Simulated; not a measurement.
# Ti3Si under changes of volume

One of the cells (15.544 Å³/atom); the others are scaled copies at fixed shape and fractional positions:

```
Ti Si
1.0
     0.00000    3.14436    3.14436
     3.14436    0.00000    3.14436
     3.14436    3.14436    0.00000
Ti Si
3 1
Direct
  0.00000 0.00000 0.00000
  0.25000 0.25000 0.25000
  0.75000 0.75000 0.75000
  0.50000 0.50000 0.50000
```

The cell comes from a database or a generator and needn't be the stable form of this composition.

- Program: an electronic-structure code
- Functional: PBE
- Potentials or basis: built-in PAW
- Cutoff: 420 eV (not typed: the program's choice for these potentials)
- k mesh: 7 × 7 × 7
- Occupations: fermi-dirac, width 0.05 eV
- Spin: no spin polarisation

```csv
volume (Å³/atom),energy over the lowest point (meV/atom),pressure (GPa)
14.611,?,?
14.922,9.11,5.4
15.233,1.76,2.4
15.544,0.00,-0.4
15.855,3.32,-2.9
16.166,11.23,-5.1
16.477,23.30,-7.2
```

Problem. What does the run at 14.611 Å³/atom give?

Solution. Energy over the lowest point 22.63 meV/atom; pressure 8.7 GPa.

Worked out: A Birch-Murnaghan fit of order 3 (a polynomial in V^(-2/3)) to the other rows has its minimum at 15.49 Å³/atom with B0 = V·E''(V) = 132 GPa and B' = 3.9. It gives 22.65 meV/atom at 14.611 Å³/atom, against the run's 22.63, and -dE/dV = 8.7 GPa, against 8.7.

Energies are extrapolated to zero smearing.

Cost: 7 timed runs behind this (PBE single point; inputs of 4 atoms) needed 1 to 1.8 s of wall time each (median 1.1 s), on 2 threads of Arm Neoverse V1. Launch command: `dft run input.yaml --threads 2 --pin off --max-ram 5120MiB --backend cpu --events-out ev --progress --plain --runs-dir out`. The hosts were shared with other jobs. The program was a development build.
